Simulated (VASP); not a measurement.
Wanted: the native input for a VASP 6.6.1 run.

```
Task                   : single point
Functional             : PBE
Potentials or basis    : VASP PAW PBE potentials, release 64 (Cs_sv, Br)
Cutoff                 : 520 eV
k mesh                 : 5 × 5 × 5
Occupations            : gaussian, width 0.05 eV
Spin                   : no spin polarisation
Dipole correction      : no
Further INCAR settings : ALGO = Fast; EDIFF = 1e-07; NBANDS = 15
```

The structure of CsBr lies in POSCAR:

```
CsBr
1.0
    4.4599437310      0.0000000000      0.0000000000
    0.0000000000      4.4599437310      0.0000000000
    0.0000000000      0.0000000000      3.9582000613
Cs Br
1 1
Direct
    0.0000000000      0.0000000000      0.0000000000
    0.5000000000      0.5000000000      0.5000000000
```

These files were run (other wordings do the same):

INCAR

```
SYSTEM = CsBr
PREC = Accurate
ENCUT = 520
EDIFF = 1E-7
ISMEAR = 0
SIGMA = 0.05
LREAL = .FALSE.
LASPH = .TRUE.
NELM = 100
ALGO = Fast
ISIF = 2
LWAVE = .FALSE.
LCHARG = .FALSE.
GGA = PE
NBANDS = 15
```

KPOINTS

```
Automatic mesh
0
G
  5 5 5
  0 0 0
```

Potentials or basis: VASP PAW PBE potentials, release 64 (Cs_sv, Br).

Launch:

```sh
$ cat potpaw_PBE.64/Cs_sv/POTCAR potpaw_PBE.64/Br/POTCAR > POTCAR
$ mpirun -np 1 vasp_std > vasp.out
```

It gave:

| Quantity | Value |
| --- | --- |
| Pressure | 1.1 GPa |
| Band gap on the k mesh | 4.03 eV, direct |

Caveat: spin-orbit coupling is left out, which moves the levels of the heavy elements.

Wall time 8.8 s on 1 thread of Intel(R) Xeon(R) 6975P-C (Granite Rapids) (shared host), peak memory 0.19 GiB.
